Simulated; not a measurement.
What DFT gives for ZrSiS

```xyz
6
Lattice="3.5988 0.0000 0.0000 0.0000 3.5988 0.0000 0.0000 0.0000 8.1795" Properties=species:S:1:pos:R:3 pbc="T T T"
S     0.0000    1.7994    5.0876
S     1.7994    0.0000    3.0918
Si    0.0000    0.0000    0.0000
Si    1.7994    1.7994    0.0000
Zr    0.0000    1.7994    2.2289
Zr    1.7994    0.0000    5.9506
```

Method: r2SCAN, no spin polarisation; PAW, plane waves to 500 eV, 9×9×4 Γ-centred mesh, fermi-dirac occupations (width 0.1 eV), atoms fixed.

Q: Is the cell too large or too small?

A: The pressure is -4.4 GPa (compression positive), so with the atoms held at these fractions the cell would first shrink.

Q: Is it stable against the elements?

A: -1.35 eV an atom against the elements' usual phases (free molecules for gases, crystals otherwise, with no correction for O₂ or N₂), so it is bound against them; other compounds may still compete. Relaxing would lower it.

Q: Metal or insulator?

A: It is a metal on this mesh, though the bands barely overlap, with about 0.26 states/eV a cell as the mean within 0.25 eV of the Fermi level, mostly Zr d (63 %) and Si p (21 %).

Q: Which atom feels the largest force, and which way?

A: The largest is on Zr5 (and as large on other atoms): 0.44 eV/Å, components (0.00, 0.00, -0.44). It makes 109° with the line to a nearest neighbour, S2 at 2.69 Å.

Q: How is the charge shared?

A: Bader charges in e: Zr +1.82, Si -0.60, S -1.22. In the mean Zr gives up most and S takes most.

Origin: a database entry at a rescaled volume.

Timing: the run behind this (6 atoms in its input) needed 76 s (wall time) on one thread (processor not recorded). The command was `dft run input.yaml --threads 1 --pin off --max-ram 2560MiB --backend cpu --events-out ev --progress --plain --runs-dir out`. The program was a development build.
